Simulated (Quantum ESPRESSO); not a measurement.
CaS (Oldhamite) under changes of volume

One of the cells (22.979 Å³/atom); the others are scaled copies at fixed shape and fractional positions:

```
Ca S
1.0
     0.00000    2.84300    2.84300
     2.84300    0.00000    2.84300
     2.84300    2.84300    0.00000
Ca S
1 1
Direct
  0.00000 0.00000 0.00000
  0.50000 0.50000 0.50000
```

| Quantity | Value |
| --- | --- |
| Program | Quantum ESPRESSO 7.5 |
| Functional | PBEsol |
| Potentials or basis | GBRV 1.5 PBEsol |
| Cutoff | 612 eV |
| Density cutoff | 4898 eV |
| k mesh | 8 × 8 × 8 |
| Occupations | fermi-dirac, width 0.05 eV |
| Spin | no spin polarisation |

| volume (Å³/atom) | energy over the lowest point (meV/atom) | pressure (GPa) | gap on the mesh (eV) |
| --- | --- | --- | --- |
| 21.600 | 4.56 | 2.2 | 2.07 |
| 22.060 | ? | ? | ? |
| 22.519 | 0.00 | -0.5 | 2.18 |
| 22.979 | 3.15 | -1.7 | 2.23 |
| 23.439 | 9.44 | -2.7 | 2.28 |
| 23.898 | 18.56 | -3.7 | 2.32 |
| 24.358 | 30.21 | -4.5 | 2.36 |

Q: What does the run at 22.060 Å³/atom give?

A: Energy over the lowest point 0.34 meV/atom; pressure 0.8 GPa; gap on the mesh 2.13 eV.

Worked out: A Birch-Murnaghan fit of order 3 (a polynomial in V^(-2/3)) to the other rows has its minimum at 22.33 Å³/atom with B0 = V·E''(V) = 62 GPa and B' = 4.2. It gives 0.34 meV/atom at 22.060 Å³/atom, against the run's 0.34, and -dE/dV = 0.8 GPa, against 0.8. A straight line through the other rows of the gap, of slope 2.42 eV per unit of ln V, gives 2.13 eV, against the run's 2.13.

Energies are extrapolated to zero smearing.

A mesh can miss the band edges.

Timing: 7 timed runs behind this (PBEsol single point; inputs of 2 atoms) took 7.6 to 11 s of wall time each (median 10 s), on 2 MPI ranks of Arm Neoverse V2. Launch command: `OMP_NUM_THREADS=1 mpirun -n 2 pw.x -nk 2 -in pw.in > pw.out`. The hosts were shared with other jobs, which can slow a run.
